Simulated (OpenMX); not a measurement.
Crystal: ScF3.

```
Sc F
1.0
     4.01245    0.00000    0.00000
     0.00000    4.01245    0.00000
     0.00000    0.00000    4.01245
Sc F
1 3
Direct
  0.00000 0.00000 0.00000
  0.00000 0.00000 0.50000
  0.00000 0.50000 0.00000
  0.50000 0.00000 0.00000
```

```yaml
Program: OpenMX 3.8.5
Task: single point
Functional: PBE
Potentials_or_basis: OpenMX 2013 PBE set, Sc7.0-s3p2d2, F6.0-s2p2d1, grid cutoff 400 Ry
k_mesh: 7 × 7 × 7
Occupations: fermi-dirac, width 0.05 eV
Spin: no spin polarisation
```

On this cell: pressure 5.2 GPa; largest force zero by symmetry; band gap on the k mesh 6.15 eV, indirect (least direct gap 6.52 eV).

The same run follows on a disturbed copy (atoms moved at random, drawn with an rms of 0.05 Å):

```
Sc F
1.0
     4.01245    0.00000    0.00000
     0.00000    4.01245    0.00000
     0.00000    0.00000    4.01245
Sc F
1 3
Direct
  0.99737 0.99597 0.00862
  0.00060 0.00148 0.51843
  0.01268 0.51267 0.00044
  0.49794 0.00562 0.99442
```

Problem. What does the disturbed cell give?

Solution. The energy moves by +12.4 meV/atom; pressure 5.6 GPa; largest force 0.825 eV/Å; band gap on the k mesh 6.16 eV, indirect (least direct gap 6.55 eV).

Forces in eV/Å, atoms in the order of the input:
```
Sc   0.001  0.676  0.413
F   -0.042  0.074 -0.694
F   -0.059 -0.812  0.136
F    0.112  0.044  0.178
```

Caveats: an odd mesh through Γ misses points on the zone boundary, where band edges often lie; the basis of atomic orbitals isn't converged, which shifts pressures, moduli and gaps.

Timing: of two timed runs behind this (PBE single point; inputs of 4 atoms), the shorter took 75 s of wall time and the longer 78 s, on one thread of Arm Neoverse V2. Launch command: `openmx ScF3.dat -nt 1 > ScF3.std`. The hosts were shared with other jobs, which can slow a run.
